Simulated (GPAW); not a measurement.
# GeSe2 (I-42d) in GPAW: reference runs

Reference runs on GeSe2: the cell as given and a disturbed copy.

All numbers are computed with GPAW 26.7.0; they aren't measurements. Logs are shortened: lines on timing, memory, paths and dates and some standing lists are left out, and cuts for length are marked. The log counts tension as positive stress, the text compression.

## Step 1: The structure

Symmetry: I-42d, No. 122, tetragonal system. Conventional cell: a = 5.937 Å, b = 5.937 Å, c = 9.571 Å, α = 90.00°, β = 90.00°, γ = 90.00°. Se (site symmetry 2) has 2 Ge at 2.37 Å as nearest neighbours. Around Ge (site symmetry -4) lie 4 Se at 2.37 Å.

The cell comes from a database or a generator and needn't be the stable form of this composition.

## Step 2: Single point, PBE

Input file run.py:

```python
from ase import Atoms
from ase.dft.bandgap import bandgap
from ase.io import write
from ase.units import Bohr, GPa
from gpaw import GPAW, PW
from gpaw.elf import elf_from_dft_calculation

atoms = Atoms(['Se', 'Se', 'Se', 'Se', 'Ge', 'Ge'],
              cell=[[-2.9683150457, 2.9683150457, 4.7856540259],
                    [2.9683150457, -2.9683150457, 4.7856540259],
                    [2.9683150457, 2.9683150457, -4.7856540259]],
              scaled_positions=[[0.11295678, 0.125, 0.48795678],
                                [0.875, 0.36295678, 0.98795678],
                                [0.375, 0.88704322, 0.01204322],
                                [0.63704322, 0.625, 0.51204322],
                                [0.0, 0.0, 0.0],
                                [0.75, 0.25, 0.5]],
              pbc=True)

calc = GPAW(mode=PW(600),
            xc='PBE',
            kpts={'size': (6, 6, 6), 'gamma': True},
            occupations={'name': 'fermi-dirac', 'width': 0.05},
            nbands=30,
            convergence={'density': 1e-05, 'energy': 1e-05},
            maxiter=150,
            txt='gpaw.txt')
atoms.calc = calc
energy = atoms.get_potential_energy()
forces = atoms.get_forces()
stress = atoms.get_stress()
calc.write('gs.gpw')
write('result.traj', atoms)
print(f'Energy: {energy:.6f} eV')
print('Forces (eV/A):')
print(forces.round(4))
print('Stress (GPa):', (stress / GPa).round(3))
print('Fermi level:', round(calc.get_fermi_level(), 4), 'eV')
print(f'Gap: {bandgap(calc)[0]:.4f} eV, direct: {bandgap(calc, direct=True)[0]:.4f} eV')

# fields on the real-space grid
write('density.cube', atoms, data=calc.get_pseudo_density() * Bohr**3)
write('potential.cube', atoms, data=calc.get_electrostatic_potential())
write('elf.cube', atoms, data=elf_from_dft_calculation(calc).data)
```

Potentials or basis: GPAW PAW data sets (gpaw-data 1.2.1), pw.

On the command line:

```bash
$ OMP_NUM_THREADS=1 python run.py
```

gpaw.txt:

```text
__  _  _
 | _ |_)|_||  |
 |__||  | ||/\| - 26.7.0

Input parameters:
  mode=PW(ecut=600.0),
  convergence={'density': 1e-05, 'energy': 1e-05},
  kpts=MonkhorstPack(size=(6, 6, 6), gamma=True),
  maxiter=150,
  nbands=30,
  occupations=Occupations(name='fermi-dirac', width=0.05),
  xc=XC(name='PBE')

Diagonalizing LCAO Hamiltonian
Converting LCAO to pw mode

           Se
             Se
          Ge
              Se

        Ge
             Se

Atoms  # Å, Bohr magnetons
|   | symbol |         x |         y |         z |    initial magnetic moments |
|---|--------|-----------|-----------|-----------|-----------------------------|
| 0 |     Se |  1.484158 |  1.412661 | -1.196414 | ( 0.0000,  0.0000,  0.0000) |
| 1 |     Se |  1.412661 |  4.452473 |  1.196414 | ( 0.0000,  0.0000,  0.0000) |
| 2 |     Se |  1.555654 | -1.484158 |  5.982068 | ( 0.0000,  0.0000,  0.0000) |
| 3 |     Se |  1.484158 |  1.555654 |  3.589241 | ( 0.0000,  0.0000,  0.0000) |
| 4 |     Ge |  0.000000 |  0.000000 |  0.000000 | ( 0.0000,  0.0000,  0.0000) |
| 5 |     Ge | -0.000000 |  2.968315 |  2.392827 | ( 0.0000,  0.0000,  0.0000) |

Unit cell  # Å
| periodic |         x |         y |         z |  lengths |     angles |
|----------|-----------|-----------|-----------|----------|------------|
|      yes | -2.968315 |  2.968315 |  4.785654 | 6.365868 | 124.413037 |
|      yes |  2.968315 | -2.968315 |  4.785654 | 6.365868 | 124.413037 |
|      yes |  2.968315 |  2.968315 | -4.785654 | 6.365868 |  82.512525 |

Number of symmetries: 4
Symmetry operations  # r_c * U_cc + t_c -> r_c
|   | kind |            matrix            |
|---|------|------------------------------|
| 0 |  E   |  1, 0, 0,  0, 1, 0,  0, 0, 1 |
| 1 |  C2  |  0, 1, 0,  1, 0, 0, -1,-1,-1 |
| 2 |  S4  |  0, 0, 1, -1,-1,-1,  0, 1, 0 |
| 3 |  S4  | -1,-1,-1,  0, 0, 1,  1, 0, 0 |

BZ-sampling:
  Number of BZ points: 216
  Number of IBZ points: 36

  Monkhorst-Pack size: [6, 6, 6]
  Monkhorst-Pack shift: [0.08333333333333333, 0.08333333333333333, 0.08333333333333333]

K-points  # in reciprocal-cell coordinates
|     |                                coordinates |     weight |
|-----|--------------------------------------------|------------|
|   0 | (  0.00000000,   0.00000000,   0.00000000) | 0.00462963 |
|   1 | (  0.16666667,  -0.16666667,   0.00000000) | 0.01851852 |
|   2 | (  0.16666667,  -0.16666667,   0.16666667) | 0.01851852 |
|   3 | (  0.16666667,   0.00000000,   0.00000000) | 0.03703704 |
|   4 | (  0.16666667,   0.16666667,  -0.16666667) | 0.00925926 |
|   5 | (  0.33333333,  -0.33333333,  -0.16666667) | 0.01851852 |
|   6 | (  0.33333333,  -0.33333333,   0.00000000) | 0.01851852 |
|   7 | (  0.33333333,  -0.33333333,   0.16666667) | 0.01851852 |
|   8 | (  0.33333333,  -0.33333333,   0.33333333) | 0.01851852 |
|   9 | (  0.33333333,  -0.16666667,  -0.16666667) | 0.03703704 |
| ... |                                            |            |
|  35 | (  0.50000000,   0.50000000,   0.50000000) | 0.00462963 |

Plane wave coefficients: 5692
Cutoff: 600.0 eV

Spin-components: 1 (collinear spins)
Bands:           30
Projectors:      30
Spin-degeneracy: 2
Datatype:        complex128

Parallelization:
  kpt:    1
  domain: 1
  band:   1

Density:
  Valence electrons: 32.0
  Components: 1
  Grid points: [36 36 36]
  Charge: 0.0  # |e|

Potential:
  Grid points: [36 36 36]

species:
  Se:
    name:    Selenium
    Z:       34.0
    valence: 6
    core:    28
    charge:  0.0  # [|e|]
    compensation charges:
      type: gauss
      rc: 0.27  # [Å]
      lmax: 2
    cutoffs:
      filter: 1.77  # [Å]
      core: 2.67  # [Å]
    projectors
    | kind |    occ | energy [eV] | rcut [Å] |
    |------|--------|-------------|----------|
    |   4s |  2.000 |     -17.277 |    0.847 |
    |   4p |  4.000 |      -6.512 |    1.005 |
    |    s |        |       9.935 |    0.847 |
    |    p |        |      20.699 |    1.005 |
    |    d |        |       0.000 |    0.847 |

    Using partial waves for Se as LCAO basis

  Ge:
    name:    Germanium
    Z:       32.0
    valence: 4
    core:    28
    charge:  0.0  # [|e|]
    compensation charges:
      type: gauss
      rc: 0.32  # [Å]
      lmax: 2
    cutoffs:
      filter: 1.77  # [Å]
      core: 3.42  # [Å]
    projectors
    | kind |    occ | energy [eV] | rcut [Å] |
    |------|--------|-------------|----------|
    |   4s |  2.000 |     -11.726 |    1.005 |
    |   4p |  2.000 |      -3.896 |    1.005 |
    |    s |        |      15.485 |    1.005 |
    |    p |        |      23.315 |    1.005 |
    |    d |        |       0.000 |    1.005 |

    Using partial waves for Ge as LCAO basis

Reference energy: -378609.404227  # eV

eigensolver:
  PPCG
  Converge bands: occupied
  niter=2

density mixing:
  MSR1-Mixer
  Pratt-step length: 0.05
  Maximum mixing coefficient: 0.75
  Old densities: 10
  SVD Regularization: 0.005
  Good broyden scale: 1.0
  Trust region scale: 1.0
  Backstep threshold: 4.0
  History deletion threshold: 6.0
  Fourier metric: weight=20.0, sigma=0.015

occupation numbers:
  Fermi-Dirac:
    width: 0.0500  # eV

poisson solver:
  ecut: 4800.0  # eV

xc functional:
  name: PBE with 2 nearest neighbor stencil

convergence criteria:
- Maximum integral of absolute [dens]ity change: 1e-05 electrons / valence electron
- Maximum [total energy] change in last 3 cyles: 1e-05 eV / valence electron
- Maximum integral of absolute [eigenst]ate change: 4e-08 eV^2 / valence electron
maximum number of iterations: 150

SCF iterations
|iter     | |      energy | eigst |  dens |
|---------|-|-------------|-------|-------|
|iter:   1| |  -24.904811 | -0.34 |       |
|iter:   2| |  -24.831012 | -2.22 | -1.00 |
|iter:   3| |  -24.529745 | -2.27 | -1.03 |
|iter:   4| |  -24.521694 | -3.16 | -1.59 |
|iter:   5| |  -24.522586 | -4.36 | -2.35 |
|iter:   6| |  -24.522706 | -5.46 | -2.91 |
|iter:   7| |  -24.522713c| -6.35 | -3.39 |
|iter:   8| |  -24.522714c| -7.41c| -4.20 |
|iter:   9| |  -24.522714c| -7.78c| -4.68 |
|iter:  10| |  -24.522714c| -8.26c| -5.04c|

Converged in 10 steps
Energy contributions relative to reference atoms: (reference = -378609.404227)

Energy contributions:
  Kinetic:          53.792344
  Coulomb:         -51.050236
  Zero:             -0.038036
  External:          0.000000
  Xc:              -27.226785
  Entropy:          -0.000000
  Spinorbit:         0.000000
  ----------------------------
  Free energy:     -24.522714
  Extrapolated:    -24.522714

dipole moment: (-10.111353, -9.197220, -15.565084)  # |e|*Ang

Fermi level: 4.112
Eigenvalues  # (at kpt = [0.000, 0.000, 0.000])
| band index |      eig [eV] | occ [0-2] |
|------------|---------------|-----------|
|          0 |       -10.839 |     2.000 |
|        ... |               |           |
|          8 |        -0.374 |     2.000 |
|          9 |         0.007 |     2.000 |
|         10 |         1.469 |     2.000 |
|         11 |         1.469 |     2.000 |
|         12 |         1.476 |     2.000 |
|         13 |         2.909 |     2.000 |
[... 8 lines left out ...]
|         22 |        10.038 |     0.000 |
|         23 |        10.134 |     0.000 |
|        ... |               |           |
|         29 |        12.575 |     0.000 |

Gap: 1.674 eV
Transition (v -> c):
  (s=0, k=0, n=15, [0.00, 0.00, 0.00]) -> (s=0, k=35, n=16, [0.50, 0.50, 0.50])
Direct/indirect transitions are different
Direct gap: 1.820 eV
Transition at: (s=0, k=0, n=15, [0.00, 0.00, 0.00])

Forces  # eV/Ang
|        x |        y |        z |
|----------|----------|----------|
|  0.00001 |  0.32012 | -0.00001 |  # Se   0
|  0.32012 | -0.00001 |  0.00001 |  # Se   1
| -0.32012 |  0.00001 |  0.00001 |  # Se   2
| -0.00001 | -0.32012 | -0.00001 |  # Se   3
|  0.00000 |  0.00000 |  0.00000 |  # Ge   4
|  0.00000 |  0.00000 |  0.00000 |  # Ge   5

Stress tensor  # eV/Ang^3
|         x |         y |         z |
|-----------|-----------|-----------|
| -0.014742 |  0.000000 |  0.000000 |
|  0.000000 | -0.014742 | -0.000000 |
|  0.000000 | -0.000000 | -0.011049 |

# Writing to gs.gpw (mode='')
```

It took 2.2 min on 1 thread of Intel Xeon at 2.70GHz, shared host; peak memory 0.35 GiB.

Results:

* Free energy: -24.5227 eV
* Pressure: 2.2 GPa
* Largest force: 0.320 eV/Å
* Band gap on the k mesh: 1.67 eV, indirect (least direct gap 1.82 eV)

Forces in eV/Å, atoms in the order of the input:
```
Se   0.000  0.320  0.000
Se   0.320  0.000  0.000
Se  -0.320  0.000  0.000
Se   0.000 -0.320  0.000
Ge   0.000  0.000  0.000
Ge   0.000  0.000  0.000
```

Stress tensor (GPa, compression positive):
```
2.36 0.00 0.00
0.00 2.36 0.00
0.00 0.00 1.77
```

A k mesh can miss the band edges.

## Step 3: Single point, PBE (atoms moved at random, drawn with an rms of 0.05 Å)

Input file run.py:

```python
from ase import Atoms
from ase.dft.bandgap import bandgap
from ase.io import write
from ase.units import GPa
from gpaw import GPAW, PW

atoms = Atoms(['Se', 'Se', 'Se', 'Se', 'Ge', 'Ge'],
              cell=[[-2.9683150457, 2.9683150457, 4.7856540259],
                    [2.9683150457, -2.9683150457, 4.7856540259],
                    [2.9683150457, 2.9683150457, -4.7856540259]],
              scaled_positions=[[0.108046, 0.122425, 0.491369],
                                [0.870005, 0.362228, 0.976602],
                                [0.382375, 0.885265, 0.01852],
                                [0.637998, 0.617208, 0.519201],
                                [0.000933, 0.005906, 0.007841],
                                [0.747741, 0.242525, 0.493369]],
              pbc=True)

calc = GPAW(mode=PW(600),
            xc='PBE',
            kpts={'size': (6, 6, 6), 'gamma': True},
            occupations={'name': 'fermi-dirac', 'width': 0.05},
            nbands=30,
            convergence={'density': 1e-05, 'energy': 1e-05},
            maxiter=150,
            txt='gpaw.txt')
atoms.calc = calc
energy = atoms.get_potential_energy()
forces = atoms.get_forces()
stress = atoms.get_stress()
calc.write('gs.gpw')
write('result.traj', atoms)
print(f'Energy: {energy:.6f} eV')
print('Forces (eV/A):')
print(forces.round(4))
print('Stress (GPa):', (stress / GPa).round(3))
print('Fermi level:', round(calc.get_fermi_level(), 4), 'eV')
print(f'Gap: {bandgap(calc)[0]:.4f} eV, direct: {bandgap(calc, direct=True)[0]:.4f} eV')
```

Potentials or basis: GPAW PAW data sets (gpaw-data 1.2.1), pw.

On the command line:

```bash
$ OMP_NUM_THREADS=1 python run.py
```

gpaw.txt:

```text
__  _  _
 | _ |_)|_||  |
 |__||  | ||/\| - 26.7.0

Input parameters:
  mode=PW(ecut=600.0),
  convergence={'density': 1e-05, 'energy': 1e-05},
  kpts=MonkhorstPack(size=(6, 6, 6), gamma=True),
  maxiter=150,
  nbands=30,
  occupations=Occupations(name='fermi-dirac', width=0.05),
  xc=XC(name='PBE')

Diagonalizing LCAO Hamiltonian
Converting LCAO to pw mode

           Se
             Se
          Ge
              Se

        Ge
             Se

Atoms  # Å, Bohr magnetons
|   | symbol |         x |         y |         z |    initial magnetic moments |
|---|--------|-----------|-----------|-----------|-----------------------------|
| 0 |     Se |  1.501219 |  1.415857 | -1.248568 | ( 0.0000,  0.0000,  0.0000) |
| 1 |     Se |  1.391620 |  4.406105 |  1.223362 | ( 0.0000,  0.0000,  0.0000) |
| 2 |     Se |  1.547709 | -1.437763 |  5.977856 | ( 0.0000,  0.0000,  0.0000) |
| 3 |     Se |  1.479441 |  1.602863 |  3.522265 | ( 0.0000,  0.0000,  0.0000) |
| 4 |     Ge |  0.038036 |  0.008513 | -0.004795 | ( 0.0000,  0.0000,  0.0000) |
| 5 |     Ge | -0.035166 |  2.964115 |  2.377977 | ( 0.0000,  0.0000,  0.0000) |

Unit cell  # Å
| periodic |         x |         y |         z |  lengths |     angles |
|----------|-----------|-----------|-----------|----------|------------|
|      yes | -2.968315 |  2.968315 |  4.785654 | 6.365868 | 124.413037 |
|      yes |  2.968315 | -2.968315 |  4.785654 | 6.365868 | 124.413037 |
|      yes |  2.968315 |  2.968315 | -4.785654 | 6.365868 |  82.512525 |

Number of symmetries: 1
Symmetry operations  # r_c * U_cc + t_c -> r_c
|   | kind |            matrix            |
|---|------|------------------------------|
| 0 |  E   |  1, 0, 0,  0, 1, 0,  0, 0, 1 |

BZ-sampling:
  Number of BZ points: 216
  Number of IBZ points: 112

  Monkhorst-Pack size: [6, 6, 6]
  Monkhorst-Pack shift: [0.08333333333333333, 0.08333333333333333, 0.08333333333333333]

K-points  # in reciprocal-cell coordinates
|     |                                coordinates |     weight |
|-----|--------------------------------------------|------------|
|   0 | (  0.00000000,   0.00000000,   0.00000000) | 0.00462963 |
|   1 | (  0.00000000,   0.00000000,   0.16666667) | 0.00925926 |
|   2 | (  0.00000000,   0.00000000,   0.33333333) | 0.00925926 |
|   3 | (  0.00000000,   0.00000000,   0.50000000) | 0.00462963 |
|   4 | (  0.00000000,   0.16666667,  -0.33333333) | 0.00925926 |
|   5 | (  0.00000000,   0.16666667,  -0.16666667) | 0.00925926 |
|   6 | (  0.00000000,   0.16666667,   0.00000000) | 0.00925926 |
|   7 | (  0.00000000,   0.16666667,   0.16666667) | 0.00925926 |
|   8 | (  0.00000000,   0.16666667,   0.33333333) | 0.00925926 |
|   9 | (  0.00000000,   0.16666667,   0.50000000) | 0.00925926 |
| ... |                                            |            |
| 111 | (  0.50000000,   0.50000000,   0.50000000) | 0.00462963 |

Plane wave coefficients: 5692
[... 76 lines left out ...]
  niter=2

density mixing:
  MSR1-Mixer
  Pratt-step length: 0.05
  Maximum mixing coefficient: 0.75
  Old densities: 10
  SVD Regularization: 0.005
  Good broyden scale: 1.0
  Trust region scale: 1.0
  Backstep threshold: 4.0
  History deletion threshold: 6.0
  Fourier metric: weight=20.0, sigma=0.015

occupation numbers:
  Fermi-Dirac:
    width: 0.0500  # eV

poisson solver:
  ecut: 4800.0  # eV

xc functional:
  name: PBE with 2 nearest neighbor stencil

convergence criteria:
- Maximum integral of absolute [dens]ity change: 1e-05 electrons / valence electron
- Maximum [total energy] change in last 3 cyles: 1e-05 eV / valence electron
- Maximum integral of absolute [eigenst]ate change: 4e-08 eV^2 / valence electron
maximum number of iterations: 150

SCF iterations
|iter     | |      energy | eigst |  dens |
|---------|-|-------------|-------|-------|
|iter:   1| |  -24.818438 | -0.33 |       |
|iter:   2| |  -24.744427 | -2.20 | -1.00 |
|iter:   3| |  -24.440322 | -2.26 | -1.03 |
|iter:   4| |  -24.432400 | -3.15 | -1.59 |
|iter:   5| |  -24.433327 | -4.33 | -2.34 |
|iter:   6| |  -24.433392 | -5.35 | -2.84 |
|iter:   7| |  -24.433420c| -6.04 | -3.15 |
|iter:   8| |  -24.433421c| -7.06 | -3.78 |
|iter:   9| |  -24.433421c| -8.05c| -4.38 |
|iter:  10| |  -24.433421c| -8.06c| -4.77 |
|iter:  11| |  -24.433421c| -8.70c| -5.24c|

Converged in 11 steps
Energy contributions relative to reference atoms: (reference = -378609.404227)

Energy contributions:
  Kinetic:          57.626258
  Coulomb:         -54.268106
  Zero:             -0.039714
  External:          0.000000
  Xc:              -27.751860
  Entropy:          -0.000000
  Spinorbit:         0.000000
  ----------------------------
  Free energy:     -24.433421
  Extrapolated:    -24.433421

dipole moment: (-9.443324, -9.594881, -16.271598)  # |e|*Ang

Fermi level: 4.028
Eigenvalues  # (at kpt = [0.000, 0.000, 0.000])
| band index |      eig [eV] | occ [0-2] |
|------------|---------------|-----------|
|          0 |       -10.904 |     2.000 |
|        ... |               |           |
|          8 |        -0.415 |     2.000 |
|          9 |        -0.007 |     2.000 |
|         10 |         1.421 |     2.000 |
|         11 |         1.498 |     2.000 |
|         12 |         1.535 |     2.000 |
|         13 |         2.853 |     2.000 |
[... 8 lines left out ...]
|         22 |         9.981 |     0.000 |
|         23 |        10.123 |     0.000 |
|        ... |               |           |
|         29 |        12.651 |     0.000 |

Gap: 1.519 eV
Transition (v -> c):
  (s=0, k=0, n=15, [0.00, 0.00, 0.00]) -> (s=0, k=111, n=16, [0.50, 0.50, 0.50])
Direct/indirect transitions are different
Direct gap: 1.837 eV
Transition at: (s=0, k=0, n=15, [0.00, 0.00, 0.00])

Forces  # eV/Ang
|        x |        y |        z |
|----------|----------|----------|
| -0.33852 |  0.57660 |  0.37424 |  # Se   0
|  0.50934 |  0.46913 | -0.40377 |  # Se   1
| -0.34958 | -0.60918 | -0.45005 |  # Se   2
|  0.38601 | -0.52599 |  0.38922 |  # Se   3
| -0.34722 |  0.06098 |  0.03749 |  # Ge   4
|  0.13996 |  0.02848 |  0.05287 |  # Ge   5

Stress tensor  # eV/Ang^3
|         x |         y |         z |
|-----------|-----------|-----------|
| -0.019137 | -0.002135 |  0.001050 |
| -0.002135 | -0.020396 |  0.000478 |
|  0.001050 |  0.000478 | -0.013638 |

# Writing to gs.gpw (mode='')
```

It took 7.1 min on 1 thread of Intel Xeon at 2.70GHz, shared host; peak memory 0.67 GiB.

Results:

* Free energy: -24.4334 eV
* Pressure: 2.8 GPa
* Largest force: 0.834 eV/Å
* Band gap on the k mesh: 1.52 eV, indirect (least direct gap 1.84 eV)

Forces in eV/Å, atoms in the order of the input:
```
Se  -0.339  0.577  0.374
Se   0.509  0.469 -0.404
Se  -0.350 -0.609 -0.450
Se   0.386 -0.526  0.389
Ge  -0.347  0.061  0.037
Ge   0.140  0.028  0.053
```

Levels at points of the mesh, in eV from the valence-band top:
| k point | band 14 | band 15 | band 16 | band 17 | band 18 | band 19 |
| --- | --- | --- | --- | --- | --- | --- |
| (0.00, 0.00, 0.00) | -0.38 | -0.31 | 0.00 | 1.84 | 2.60 | 2.79 |
| (0.00, 0.00, 0.50) | -0.81 | -0.29 | -0.26 | 1.84 | 2.24 | 3.80 |
| (0.00, 0.50, 0.00) | -0.94 | -0.57 | -0.32 | 2.16 | 2.71 | 3.89 |
| (0.00, 0.50, 0.50) | -0.93 | -0.56 | -0.30 | 2.20 | 2.71 | 3.83 |
| (0.50, 0.00, 0.00) | -0.95 | -0.57 | -0.30 | 2.23 | 2.70 | 3.86 |
| (0.50, 0.00, 0.50) | -0.98 | -0.54 | -0.31 | 2.23 | 2.69 | 3.92 |
| (0.50, 0.50, 0.00) | -0.87 | -0.27 | -0.21 | 1.85 | 2.23 | 3.88 |
| (0.50, 0.50, 0.50) | -1.82 | -0.42 | -0.40 | 1.52 | 1.99 | 2.98 |
